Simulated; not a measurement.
The geometry is COD entry 9013737, unchecked; take it as a test cell.

Input and log of a run on FePt$_{3}$: DFT, PBE, all-electron LAPW, scalar-relativistic.

Command: `dft run input.yaml --threads 1 --pin off --max-ram 6144MiB --backend cpu --events-out ev --progress --plain --runs-dir out` The run took 4.8 min on 1 thread of Arm Neoverse V2 (shared host), peak memory 1.1 GiB.

```yaml
crystal:
  lattice:
    - [3.864, 0.0, 0.0]
    - [0.0, 3.864, 0.0]
    - [0.0, 0.0, 3.864]
  atoms:
    - { symbol: Fe, position: [0.0, 0.0, 0.0], spin: 3.0 }
    - { symbol: Pt, position: [0.0, 0.5, 0.5] }
    - { symbol: Pt, position: [0.5, 0.0, 0.5] }
    - { symbol: Pt, position: [0.5, 0.5, 0.0] }
magnetization:
  spin_polarized: true
kpoints:
  mp_grid: { grid: [9, 9, 9] }
  band_path:
    path:
      - [0.0, 0.0, 0.0]
      - [0.0, 0.5, 0.0]
      - [0.5, 0.5, 0.0]
      - [0.0, 0.0, 0.0]
      - [0.5, 0.5, 0.5]
      - [0.0, 0.5, 0.0]
      - [0.5, 0.5, 0.5]
      - [0.5, 0.5, 0.0]
    npoints: 14
scf:
  occupations: { method: fermi_dirac, width: 0.08 }
hamiltonian:
  xc: pbe
  pseudopotentials: { kind: all_electron, lapw: { basis_error: 0.001 } }
output:
  forces: true
  stress: true
  eigenvalues: true
  populations: true
  dos: { projected: true, de: 0.2, e_range: [-14, 8] }
```

The log:

```
Fe: projections on atomic orbitals take those of the free atom 1s2 2s2 2p6 3s2 3p6 3d6 4s2, of charge +0.00 (hamiltonian.pseudopotentials.projection_atoms)
Pt: projections on atomic orbitals take those of the free atom 1s2 2s2 2p6 3s2 3p6 3d10 4s2 4p6 4d10 4f14 5s2 5p6 5d9 6s1, of charge +0.00 (hamiltonian.pseudopotentials.projection_atoms)
LAPW: plane waves up to 8.571 Å⁻¹, error target 1.0e-3 eV per atom; small_component_spin mean_spin; Fe in spheres of 1.366 Å, 16 of its electrons in bands, Dirac shells []; Pt in spheres of 1.366 Å, 42 of its electrons in bands, Dirac shells []
Engine: dft
Pseudopotentials: kind: all_electron
Pseudopotential: Fe, LAPW, valence charge 16, Koelling and Harmon's equation, gaussian nucleus
Pseudopotential: Pt, LAPW, valence charge 42, Koelling and Harmon's equation, gaussian nucleus
Functional definition: PBE
  parameter kappa = 0.804
  parameter beta = 0.06672455060314922
  exchange = pbe_x(kappa = kappa, mu = beta*pi^2/3)
  correlation = pbe_c(beta = beta)
Crystal: 4 atoms, lattice volume = 57.691 Å³
Basis set: ecut = 279.8902859591382 eV, 619 PW (Γ), exchange–correlation at level 2
Bands: 87, of which v1, the nominal top of the filled ones, is band 71 counted from 1 (70 counted from 0)
Symmetry: 48 space group operations
Space group: Pm-3m (ITA 221), of the structure as read, at distance tolerance 3.9e-5 Å
Magnetic group: BNS 221.92 (UNI 1594), of the structure as read, at distance tolerance 3.9e-5 Å
k-points: 35 of 729
Non-local potential: Fe, projectors of the file, none
Non-local potential: Pt, projectors of the file, none
Initial density: superposition of atomic densities (chi_scale 0.1, normalization cell)
Starting moments: Σ|m| = 3 μB on 1 of 4 sites
Initial wavefunctions: plane waves of lowest kinetic energy (no species holds an atomic orbital)
Functional: x = pbe(κ = 0.804, μ = 0.2195149727645171), c = pbe(β = 0.06672455060314922)
iter 1 solved again at ethr=2.72e-3 eV; its pass at ethr=1.00e-1 eV (dr2=3.86e0 eV) is discarded
SCF iter   1: F=—  HF=-1537508.428839 eV  |F-HF|=—  |Δ(HF+E_count)|=         —  Δρ=3.86e-2 (↑2.08e-2 ↓3.86e-2)  dr2=3.86e0  dr2_m=4.74e-2  M=3.143 μB ∫|m|=3.211 μB  β_m=0.30  ethr=2.72e-3  ⟨swp⟩=2.0  Hψ=37673  notcnv=0
Mixer restart at iter 1: flushing history
preconditioner: auto → Kerker (q_TF=auto, 3.170 Å⁻¹)  [metal: Δε(μ)=0.045 eV  Ē_g=12.606 eV  σ=0.080 eV  W_gap=0.14  n_scr=26 (ndim 8)  ℏωp=30.1 eV  f_vac=0.000  D(μ)=4.86/eV (n_scr^D=56)]
spin=Collinear: Kerker preconditioning applied to the charge; magnetization (m = ρ↑ − ρ↓) channel mixes plain (no charge-response kernel on spin).
iter 2 solved again at ethr=4.44e-5 eV; its pass at ethr=2.72e-3 eV (dr2=6.31e-2 eV) is discarded
SCF iter   2: F=—  HF=-1537507.024759 eV  |F-HF|=—  |Δ(HF+E_count)|=    1.40e0  Δρ=1.57e-2 (↑9.03e-3 ↓1.57e-2)  dr2=6.30e-2  dr2_m=6.09e-2  M=3.915 μB ∫|m|=4.002 μB  β_m=0.28  ethr=4.44e-5  ⟨swp⟩=2.0  Hψ=30193  notcnv=0
SCF iter   3: F=—  HF=-1537506.887608 eV  |F-HF|=—  |Δ(HF+E_count)|=   1.37e-1  Δρ=1.08e-2 (↑7.66e-3 ↓1.08e-2)  dr2=1.90e-1  dr2_m=1.86e-2  M=3.768 μB ∫|m|=3.870 μB  β_m=0.48  ethr=4.44e-5  ⟨swp⟩=2.1  Hψ=17859  notcnv=0
SCF iter   4: F=—  HF=-1537506.849806 eV  |F-HF|=—  |Δ(HF+E_count)|=         —  Δρ=8.68e-3 (↑4.02e-3 ↓8.68e-3)  dr2=4.59e-2  dr2_m=1.60e-2  M=4.090 μB ∫|m|=4.236 μB  β_m=0.48  ethr=4.44e-5  ⟨swp⟩=2.0  Hψ=17930  notcnv=0
the basis was enlarged: its passes take 2.6 MiB over the memory plan, 2 of 2 planned eigensolver slots
SCF iter   5: F=—  HF=-1537506.837169 eV  |F-HF|=—  |Δ(HF+E_count)|=         —  Δρ=1.57e-3 (↑1.26e-3 ↓1.57e-3)  dr2=2.26e-3  dr2_m=5.03e-4  M=4.105 μB ∫|m|=4.288 μB  β_m=0.48  ethr=3.23e-5  ⟨swp⟩=2.0  Hψ=16863  notcnv=0
Mixer restart at iter 5: flushing history
SCF iter   6: F=—  HF=-1537506.843430 eV  |F-HF|=—  |Δ(HF+E_count)|=   6.26e-3  Δρ=1.36e-3 (↑8.32e-4 ↓1.36e-3)  dr2=4.34e-3  dr2_m=1.69e-4  M=4.098 μB ∫|m|=4.286 μB  β_m=0.54  ethr=1.59e-6  ⟨swp⟩=2.1  Hψ=17764  notcnv=0
SCF iter   7: F=—  HF=-1537506.843273 eV  |F-HF|=—  |Δ(HF+E_count)|=   1.57e-4  Δρ=1.05e-3 (↑6.97e-4 ↓1.05e-3)  dr2=8.09e-4  dr2_m=1.93e-4  M=4.131 μB ∫|m|=4.321 μB  β_m=0.47  ethr=1.59e-6  ⟨swp⟩=2.0  Hψ=17759  notcnv=0
SCF iter   8: F=—  HF=-1537506.844725 eV  |F-HF|=—  |Δ(HF+E_count)|=   1.45e-3  Δρ=3.38e-4 (↑3.31e-4 ↓3.38e-4)  dr2=3.18e-4  dr2_m=1.10e-5  M=4.130 μB ∫|m|=4.324 μB  β_m=0.55  ethr=5.70e-7  ⟨swp⟩=2.0  Hψ=17758  notcnv=0
SCF iter   9: F=—  HF=-1537506.844742 eV  |F-HF|=—  |Δ(HF+E_count)|=   1.71e-5  Δρ=1.76e-4 (↑1.76e-4 ↓1.49e-4)  dr2=5.06e-5  dr2_m=4.96e-6  M=4.137 μB ∫|m|=4.333 μB  β_m=0.67  ethr=2.24e-7  ⟨swp⟩=2.0  Hψ=17759  notcnv=0
SCF iter  10: F=—  HF=-1537506.844764 eV  |F-HF|=—  |Δ(HF+E_count)|=   2.22e-5  Δρ=7.62e-5 (↑7.62e-5 ↓7.06e-5)  dr2=2.50e-5  dr2_m=9.56e-8  M=4.135 μB ∫|m|=4.331 μB  β_m=0.76  ethr=3.56e-8  ⟨swp⟩=2.0  Hψ=17759  notcnv=0
SCF iter  11: F=—  HF=-1537506.844765 eV  |F-HF|=—  |Δ(HF+E_count)|=   1.60e-7  Δρ=2.62e-5 (↑2.62e-5 ↓2.22e-5)  dr2=2.86e-6  dr2_m=2.15e-8  M=4.136 μB ∫|m|=4.331 μB  β_m=0.78  ethr=1.76e-8  ⟨swp⟩=2.0  Hψ=17759  notcnv=0
SCF iter  12: F=—  HF=-1537506.844764 eV  |F-HF|=—  |Δ(HF+E_count)|=   4.68e-7  Δρ=4.51e-6 (↑4.51e-6 ↓4.46e-6)  dr2=5.96e-8  dr2_m=1.80e-9  M=4.136 μB ∫|m|=4.331 μB  β_m=0.89  ethr=2.02e-9  ⟨swp⟩=2.0  Hψ=17759  notcnv=0
SCF iter  13: F=—  HF=-1537506.844764 eV  |F-HF|=—  |Δ(HF+E_count)|=   3.49e-8  Δρ=3.19e-6 (↑2.36e-6 ↓3.19e-6)  dr2=9.78e-9  dr2_m=1.38e-9  M=4.136 μB ∫|m|=4.331 μB  β_m=0.95  ethr=4.20e-11  ⟨swp⟩=2.0  Hψ=17759  notcnv=0
SCF iter  14: F=—  HF=-1537506.844764 eV  |F-HF|=—  |Δ(HF+E_count)|=   2.40e-8  Δρ=5.37e-7 (↑4.52e-7 ↓5.37e-7)  dr2=1.20e-9  dr2_m=2.07e-12  M=4.136 μB ∫|m|=4.331 μB  β_m=0.97  ethr=1.58e-11 (applied; sched 6.89e-12)  ⟨swp⟩=2.4  Hψ=17822  notcnv=0
SCF iter  15: F=-1537506.844764 eV  HF=-1537506.844764 eV  |F-HF|=3.49e-9  |Δ(HF+E_count)|=  2.33e-10  Δρ=7.00e-7 (↑2.82e-7 ↓7.00e-7)  dr2=1.31e-9  dr2_m=3.82e-11  M=4.136 μB ∫|m|=4.331 μB  ethr=1.58e-11 (applied; sched 1.00e-12)  ⟨swp⟩=2.0  Hψ=17759  notcnv=0
SCF 1 converged in 15 iterations: F = -1537506.844764 eV  dr2 = 1.31e-9
NSCF: frozen V_eff on 99 k-points
SCF converged after 15 iterations
Magnetization: 4.1360 μB (73.0680 up, 68.9320 down)
Absolute magnetization: 4.3312 μB (∫|ρ↑−ρ↓|)
Spin contamination: 0.1290 ħ² per cell (⟨S²⟩ above its minimum at these occupations)
Per-site moments (μB) at R_I (Å): [(3.231655831243705, 1.3661302808954772), (0.3244492507079073, 1.3661302808954772), (0.3244492507079073, 1.3661302808954772), (0.3244492507079073, 1.3661302808954772)]
Free energy (F): -1537506.844764 eV
Harris-Foulkes:  -1537506.844764 eV  (|F-HF|=3.49e-9)
Internal energy: -1537506.752168 eV  (E = F + TS)
E sigma→0 (E₀):  -1537506.798466 eV
Entropy (-TS):   -0.092597 eV (-23.149 meV/atom)
Fermi energy:    26.651543 eV
--- Per-component energies (eV) ---
  E_band       = -10324.723332
  E_kinetic    = 1741788.074507
  E_xc         = -30606.602939
  E_electrostatic = -3248688.223736  (all electrons and nuclei)
  E_smearing   = -0.092597  (= −TS)
  E_closure    = 0.000000  (closes the sum)
  E_atoms      = -1537478.658108  (free atoms, spherical and without spin; not in F)
  Σ components = -1537506.844764   (vs F -1537506.844764, Δ=0.00e0)
  Basis errors (estimates in eV, not in F): energy 2.3e-4 per atom: plane waves 1.4e-4 (1.0e-4 summed), levels above the bands 5.4e-98, relativity 6.2e-8, radial functions 9.1e-5, core shells 1.6e-7; eigenvalues (radial functions only) 1.6e-6; not estimated: angular momenta, meshes, grids; target (lapw.basis_error) 1.0e-3; muffin-tin radii Fe 1.366 Å, Pt 1.366 Å
--- Forces (eV/Å), atoms counted from 1 ---
  atom   1  Fe    -0.00000000     0.00000000    -0.00000000
  atom   2  Pt     0.00000000     0.00000000     0.00000000
  atom   3  Pt    -0.00000000    -0.00000000     0.00000000
  atom   4  Pt    -0.00000000     0.00000000     0.00000000
  max |Σ_I F_I| component: 2.27e-30 eV/Å
--- Stress (GPa, compression-positive) ---
        8.869519      -0.000000      -0.000000
       -0.000000       8.869519       0.000000
       -0.000000       0.000000       8.869519
  P = ⅓ Tr σ = 8.8695 GPa (88.695 kbar)
--- Band table (eV; the first three rows and the last of 70) ---
  k-point 0 ↑: bands = ["-276.8205", "-276.8205", "-276.8205", "-276.8205", "-276.8205", "-276.8205", "-276.8001", "-276.8001", "-276.8001", "-276.7956", "-276.7956", "-276.7956", "-276.7678", "-276.7678", "-276.7678", "-72.1345", "-72.0932", "-72.0932", "-62.9057", "-40.5737", "-40.5712", "-40.5712", "-40.5688", "-40.5688", "-40.5688", "-40.5413", "-40.5413", "-40.5413", "-40.5406", "-40.5406", "-40.5406", "-40.5342", "-40.5342", "-40.5342", "-40.5333", "-40.5333", "-40.5333", "-40.5221", "-40.5221", "-40.5221", "-28.9434", "-28.9434", "-28.9434", "-26.5579", "-26.5579", "-26.5579", "-26.3145", "-26.3145", "-26.3145", "-26.1871", "-26.1871", "-26.1871", "16.4216", "19.1666", "19.8147", "19.8147", "20.0332", "20.0332", "20.0332", "22.7551", "22.7551", "22.7551", "24.2156", "24.2156", "25.6372", "25.6372", "25.6372", "25.7663", "25.7663", "26.5675", "27.0655", "27.0655", "27.0655", "28.1535", "28.1535", "28.1535", "35.0362", "35.0362", "36.3109", "37.4103", "37.4103", "37.4103", "38.8758", "38.8758", "38.8758", "42.1021", "46.0422"]
  k-point 1 ↑: bands = ["-276.8205", "-276.8205", "-276.8205", "-276.8205", "-276.8205", "-276.8205", "-276.8001", "-276.8001", "-276.8001", "-276.7956", "-276.7956", "-276.7956", "-276.7678", "-276.7678", "-276.7678", "-72.1334", "-72.0943", "-72.0932", "-62.9057", "-40.5736", "-40.5713", "-40.5712", "-40.5688", "-40.5688", "-40.5688", "-40.5413", "-40.5413", "-40.5413", "-40.5406", "-40.5406", "-40.5406", "-40.5342", "-40.5342", "-40.5342", "-40.5333", "-40.5333", "-40.5333", "-40.5221", "-40.5221", "-40.5221", "-28.9432", "-28.9432", "-28.9431", "-26.5519", "-26.5519", "-26.5477", "-26.3162", "-26.3162", "-26.3149", "-26.1992", "-26.1918", "-26.1918", "16.5857", "19.2741", "19.8654", "19.9408", "20.0935", "20.1298", "20.1298", "22.6665", "22.8228", "22.8228", "24.1361", "24.2382", "25.2610", "25.2610", "25.5913", "25.6296", "25.7287", "26.4191", "26.4477", "26.4477", "27.0660", "27.4064", "29.0641", "29.0641", "34.9592", "35.0806", "36.7613", "37.5009", "37.5009", "37.7848", "38.4557", "38.9222", "38.9222", "42.2937", "45.9116"]
  k-point 2 ↑: bands = ["-276.8205", "-276.8205", "-276.8205", "-276.8205", "-276.8205", "-276.8205", "-276.8001", "-276.8001", "-276.8001", "-276.7956", "-276.7956", "-276.7956", "-276.7678", "-276.7678", "-276.7678", "-72.1303", "-72.0974", "-72.0932", "-62.9057", "-40.5734", "-40.5714", "-40.5712", "-40.5688", "-40.5688", "-40.5687", "-40.5413", "-40.5413", "-40.5413", "-40.5407", "-40.5407", "-40.5407", "-40.5342", "-40.5341", "-40.5341", "-40.5334", "-40.5334", "-40.5333", "-40.5221", "-40.5221", "-40.5221", "-28.9426", "-28.9426", "-28.9423", "-26.5355", "-26.5355", "-26.5179", "-26.3217", "-26.3217", "-26.3161", "-26.2338", "-26.2041", "-26.2041", "17.0624", "19.5648", "19.9924", "20.2673", "20.2956", "20.4169", "20.4169", "22.4210", "23.0243", "23.0243", "23.9171", "24.2994", "24.3534", "24.3534", "25.1018", "25.5835", "25.6120", "25.7460", "25.7460", "25.9026", "26.0442", "27.0670", "30.4886", "30.4886", "34.5396", "34.7567", "37.2142", "37.2142", "37.6965", "38.1590", "38.8578", "39.5559", "39.5559", "42.8165", "45.2757"]
  k-point 34 ↓: bands = ["-276.7891", "-276.7891", "-276.7891", "-276.7891", "-276.7891", "-276.7891", "-276.7689", "-276.7689", "-276.7689", "-276.7658", "-276.7658", "-276.7658", "-276.7404", "-276.7404", "-276.7404", "-71.9027", "-71.9015", "-71.9015", "-59.2450", "-40.5232", "-40.5231", "-40.5231", "-40.5227", "-40.5227", "-40.5183", "-40.4980", "-40.4980", "-40.4980", "-40.4945", "-40.4945", "-40.4945", "-40.4887", "-40.4887", "-40.4887", "-40.4878", "-40.4878", "-40.4878", "-40.4809", "-40.4787", "-40.4787", "-26.4508", "-26.2669", "-26.2669", "-26.2666", "-25.9866", "-25.9866", "-25.9376", "-25.9376", "-25.9368", "-25.3479", "-25.3464", "-25.3464", "19.6266", "19.7187", "19.7570", "19.7570", "22.6235", "22.6235", "22.7499", "23.3522", "23.5857", "23.5857", "24.2842", "24.2842", "25.3919", "25.3919", "25.4357", "25.7781", "26.8701", "27.1420", "27.1420", "27.4716", "27.4716", "27.8423", "27.8770", "27.8770", "32.3967", "32.3967", "32.8615", "34.3899", "41.4900", "41.6404", "41.6828", "41.6828", "44.9796", "45.0370", "45.0370"]
--- Löwdin populations: 4 sites ---
  site symbol       q [e]    m [muB]
     0     Fe     25.3954     3.2044
     1     Pt     77.9814     0.3401
     2     Pt     77.9814     0.3401
     3     Pt     77.9814     0.3401
  spilling = 0.002540 (of n_electrons = 260.000000)
```

The magnetic state is the one reached from the start moments; no search over orders was made, so it needn't be the ground state.
